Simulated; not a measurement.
# LaS: vacancy hop by nudged elastic band

The input file (plane waves):

```yaml
crystal:
  lattice:
    - [0.0, 5.763538, 5.763538]
    - [5.763538, 0.0, 5.763538]
    - [5.763538, 5.763538, 0.0]
  atoms:
    - { symbol: La, position: [0.00443627, -0.00402833, 0.00095928] }
    - { symbol: S, position: [0.2520137, 0.24960142, 0.24556059] }
    - { symbol: La, position: [0.00381217, -0.00036695, 0.50025878] }
    - { symbol: S, position: [0.25209079, 0.25300636, 0.74868693] }
    - { symbol: La, position: [0.00333293, 0.49087856, 0.00272524] }
    - { symbol: S, position: [0.24955144, 0.7506386, 0.24724836] }
    - { symbol: La, position: [-0.0078225, 0.50345248, 0.50283754] }
    - { symbol: S, position: [0.24180666, 0.75322944, 0.75668834] }
    - { symbol: La, position: [0.50218284, -0.0032159, 0.00284504] }
    - { symbol: S, position: [0.74998268, 0.2537727, 0.24805798] }
    - { symbol: La, position: [0.50105657, -0.00303004, 0.5009953] }
    - { symbol: S, position: [0.75023649, 0.25433176, 0.74690382] }
    - { symbol: La, position: [0.50290699, 0.49873357, -0.00016431] }
    - { symbol: La, position: [0.50482043, 0.49698201, 0.49703057] }
    - { symbol: S, position: [0.74728075, 0.74979404, 0.75438486] }
kpoints:
  mp_grid: { grid: [2, 2, 2] }
magnetization:
  spin_polarized: false
scf:
  occupations: { method: fermi_dirac, width: 0.1 }
hamiltonian:
  pseudopotentials: { kind: paw }
  xc: pbe
basis:
  ecutwfc: 420
neb:
  images: 3
  relax_end_points: true
  climbing: true
  f_tol: 0.05
  max_iterations: 40
  order_check: false
  final_atoms:
    - { symbol: La, position: [0.00443627, -0.00402833, 0.00095928] }
    - { symbol: S, position: [0.2520137, 0.24960142, 0.24556059] }
    - { symbol: La, position: [0.00381217, -0.00036695, 0.50025878] }
    - { symbol: S, position: [0.25209079, 0.25300636, 0.74868693] }
    - { symbol: La, position: [0.00333293, 0.49087856, 0.00272524] }
    - { symbol: S, position: [0.24955144, 0.7506386, 0.24724836] }
    - { symbol: La, position: [-0.0078225, 0.50345248, 0.50283754] }
    - { symbol: S, position: [0.24180666, 0.75322944, 0.75668834] }
    - { symbol: La, position: [0.50218284, -0.0032159, 0.00284504] }
    - { symbol: S, position: [0.74998268, 0.2537727, 0.24805798] }
    - { symbol: La, position: [0.50105657, -0.00303004, 0.5009953] }
    - { symbol: S, position: [0.75187173, 0.75027452, 0.24784314] }
    - { symbol: La, position: [0.50290699, 0.49873357, -0.00016431] }
    - { symbol: La, position: [0.50482043, 0.49698201, 0.49703057] }
    - { symbol: S, position: [0.74728075, 0.74979404, 0.75438486] }
```

Run with:

```bash
dft run input.yaml --threads 4 --pin off --max-ram 8192MiB --backend cpu --events-out ev --progress --plain --runs-dir out
```

Origin of the cell: a database entry, scaled a little.

The cell is 2×2×2 cells of LaS with one S taken out; atom 12 (S) hops into the empty site, 4.05 Å away before the end points are relaxed. All atoms were shaken by about 0.02 Å first.

Output (shortened):

```
SCF iter   1: F=—  HF=-56344.816276 eV  Δρ=1.93e-3  dr2=2.72e-2
SCF iter   2: F=—  HF=-56344.800265 eV  Δρ=1.13e-3  dr2=1.14e-2
SCF iter   3: F=—  HF=-56344.800555 eV  Δρ=2.97e-4  dr2=7.33e-4
SCF iter   4: F=—  HF=-56344.800501 eV  Δρ=9.39e-5  dr2=7.76e-5
SCF iter   5: F=—  HF=-56344.800398 eV  Δρ=2.38e-5  dr2=2.99e-6
SCF iter   6: F=—  HF=-56344.800399 eV  Δρ=7.36e-6  dr2=4.29e-7
SCF iter   7: F=-56344.800399 eV  HF=-56344.800399 eV  Δρ=2.21e-6  dr2=2.89e-8
NEB iter   1: max|band force component| = 1.072e1 eV/Å  barrier→ = 9.5408 eV  barrier← = 9.5408 eV  Δτ_max = 0.2000 Å  (42 SCF iters)
NEB iter   2: max|band force component| = 5.208e0 eV/Å  barrier→ = 5.2677 eV  barrier← = 5.2677 eV  Δτ_max = 0.1827 Å  (24 SCF iters)
NEB iter   3: max|band force component| = 1.690e0 eV/Å  barrier→ = 3.4848 eV  barrier← = 3.4847 eV  Δτ_max = 0.0931 Å  (24 SCF iters)
NEB iter   4: max|band force component| = 3.389e-1 eV/Å  barrier→ = 3.2048 eV  barrier← = 3.2048 eV  CI = image 2  Δτ_max = 0.0263 Å  (21 SCF iters)
NEB iter   5: max|band force component| = 4.777e-2 eV/Å  barrier→ = 3.1879 eV  barrier← = 3.1879 eV  CI = image 2  Δτ_max = 0.0000 Å  (19 SCF iters)
--- NEB band (5 images, 5 band iterations, 130 SCF iterations, 41 more in tests of the images' electronic states and relaxations of end points) ---
  forward barrier  = 3.187943 eV
  backward barrier = 3.187895 eV
  lagrangian_above_aufbau_ev (what the smearing adds, to first order; not taken off the barriers): saddle image -0.153387 eV, end points -0.201631 and -0.201991 eV
  climbing image's point = of an order that was not read
  energies are F+E_penalty+E_count in eV, relative to image 0
  image     s (Å)  Δ vs image 0  max|band force component| (eV/Å)
      0    0.0000      0.000000                                 —
      1    1.1088      1.634635                          2.639e-2
  *   2    2.2175      3.187943                          4.777e-2
      3    3.3267      1.633624                          2.613e-2
      4    4.4359      0.000048                                 —
```

The converged band:

```csv
image,path over all atoms (Å),ΔF (eV),S x,y,z (Å)
0,0.00,0.000,5.76,8.65,5.76
1,1.11,1.635,5.75,7.98,6.43
2,2.22,3.188,5.73,7.21,7.20
3,3.33,1.634,5.75,6.43,7.98
4,4.44,0.000,5.76,5.77,8.65
```

Relaxed start, forces in eV/Å:

```xyz
15
Lattice="0.000 5.764 5.764 5.764 0.000 5.764 5.764 5.764 0.000" Properties=species:S:1:pos:R:3:forces:R:3 pbc="T T T" image=0
La    0.000    0.005    0.012    0.000    0.000    0.000
S     2.881    2.887    2.882    0.000    0.000    0.000
La    2.881    2.887    0.001    0.000    0.000    0.000
S     5.763    5.768    2.882    0.000    0.000    0.000
La    2.870    0.005    2.882    0.000    0.000    0.000
S     5.763    2.887    5.764    0.000    0.000    0.000
La    5.763    2.898    2.882    0.000    0.000    0.000
S     8.645    5.768    5.764    0.000    0.000    0.000
La    0.000    2.875    2.882    0.000    0.000    0.000
S     2.881    5.768    5.764    0.000    0.000    0.000
La    2.892    5.768    2.882    0.000    0.000    0.000
S     5.763    8.650    5.764    0.000    0.000    0.000
La    2.881    2.887    5.764    0.000    0.000    0.000
La    5.763    5.768    5.753    0.000    0.000    0.000
S     8.645    8.650    8.646    0.000    0.000    0.000
```

Highest image (2), forces in eV/Å:

```xyz
15
Lattice="0.000 5.764 5.764 5.764 0.000 5.764 5.764 5.764 0.000" Properties=species:S:1:pos:R:3:forces:R:3 pbc="T T T" image=2
La   -0.001   -0.029   -0.034    0.000    0.010    0.010
S     2.871    2.973    2.968   -0.005   -0.015   -0.015
La    3.010    2.800    0.088   -0.011   -0.014    0.009
S     5.767    5.951    2.698   -0.001    0.026   -0.025
La    3.010    0.093    2.795   -0.011    0.009   -0.014
S     5.767    2.704    5.946   -0.002   -0.026    0.026
La    5.766    3.239    3.234    0.004    0.048    0.048
S     8.654    5.686    5.681    0.005    0.014    0.014
La   -0.001    2.920    2.915    0.000   -0.006   -0.006
S     2.871    5.684    5.679   -0.004    0.014    0.014
La    2.762    5.856    2.796    0.008    0.008   -0.013
S     5.728    7.209    7.204   -0.003    0.007    0.007
La    2.762    2.802    5.850    0.008   -0.013    0.008
La    5.766    5.416    5.410    0.004   -0.047   -0.047
S     8.654    8.734    8.729    0.006   -0.015   -0.015
```

Relaxed end, forces in eV/Å:

```xyz
15
Lattice="0.000 5.764 5.764 5.764 0.000 5.764 5.764 5.764 0.000" Properties=species:S:1:pos:R:3:forces:R:3 pbc="T T T" image=4
La   -0.002    0.017    0.000    0.001   -0.006   -0.001
S     2.880    2.889    2.882    0.002    0.000   -0.001
La    2.868    2.887    0.000    0.005    0.001   -0.005
S     5.762    5.769    2.883   -0.006    0.001   -0.007
La    2.880    0.008    2.881    0.001   -0.006    0.006
S     5.761    2.887    5.762    0.003    0.004    0.001
La    5.762    2.886    2.891   -0.002    0.006    0.002
S     8.644    5.769    5.763   -0.003    0.003    0.002
La   -0.002    2.888    2.870    0.001   -0.001    0.004
S     2.880    5.769    5.763   -0.002   -0.001   -0.003
La    2.880    5.770    2.882    0.004   -0.001   -0.003
S     5.762    5.769    8.645    0.001    0.001    0.001
La    2.892    2.888    5.763   -0.006   -0.001    0.001
La    5.762    5.757    5.763    0.004    0.007    0.002
S     8.645    8.653    8.645   -0.005   -0.006    0.002
```

Barrier of this path: 3.19 eV forwards, 3.19 eV backwards, after 5 band iterations.

Caveats: no spin-orbit coupling, though heavy elements are present; the k mesh is coarse if the cell is a metal; a small cell with a neutral vacancy and no spin, whose shape can make like sites unlike; the cell is held at a rescaled volume, and strain moves barriers; the hop was drawn among near neighbours and need not be the easiest path; few images and a loose tolerance, and neither the top nor the ends were tested for their order.

The run took 110 s on 4 threads of Arm Neoverse V2, with other jobs on the host, peak memory 1.9 GiB, from the program's own first density.
